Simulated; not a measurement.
# Structures of CaC2: which is lowest?

Plane-wave DFT with scalar-relativistic PAW potentials, cutoff 420 eV, Γ-centred meshes chosen by cell and gap, Gaussian smearing with energies taken to zero width. Every cell was relaxed (cell and atoms) in a run of its own, within the symmetry of its start. Functional: LDA.

Relaxed structures (starts from databases or built by putting these elements on another compound's sites):
A. C2/c, 6 atoms in the computed cell, a = 6.421 Å, b = 4.011 Å, c = 7.205 Å, β = 105.7°; sites (symmetry × multiplicity) Ca 2 × 4, C 1 × 8; start: database
B. R-3m, 3 atoms in the computed cell, a = 3.770 Å, c = 11.558 Å; sites (symmetry × multiplicity) Ca -3m × 3, C 3m × 6; start: database
C. I4/mmm, 3 atoms in the computed cell, a = 3.758 Å, c = 6.278 Å; sites (symmetry × multiplicity) Ca 4/mmm × 2, C 4mm × 4; start: database

Q: Rank them by energy. Could pressure change the order?

A:
```tsv
structure	group	E − E(lowest) (meV/atom)	V (Å³/atom)	gap on mesh (eV)
A	C2/c	0.0	14.89	1.62
C	I4/mmm	6.8	14.77	0.87
B	R-3m	54	15.81	2.53
```

A is lowest, 7 meV/atom under C. The two lowest differ in volume by under 3 %, too little for a first-order estimate of what pressure does to that pair (other pairs aren't weighed here); with rigid cells even 3 % in favour of the higher one would need about 2 GPa. Other structures may lie lower than all of these, and vibrations aren't counted.

An odd mesh misses points on the zone edge, so a gap read on it can be too wide.

Time and hardware: 3 timed runs behind this (LDA cell relaxation; inputs of 3 to 6 atoms) took 8.9 s to 1.9 min of wall time each, on one thread of Arm Neoverse V1 (where recorded). Launch command of the longest: `dft run input.yaml --threads 1 --pin off --max-ram 2560MiB --backend cpu --events-out ev --progress --plain --runs-dir out`. Some hosts were shared, and the program was a development build.
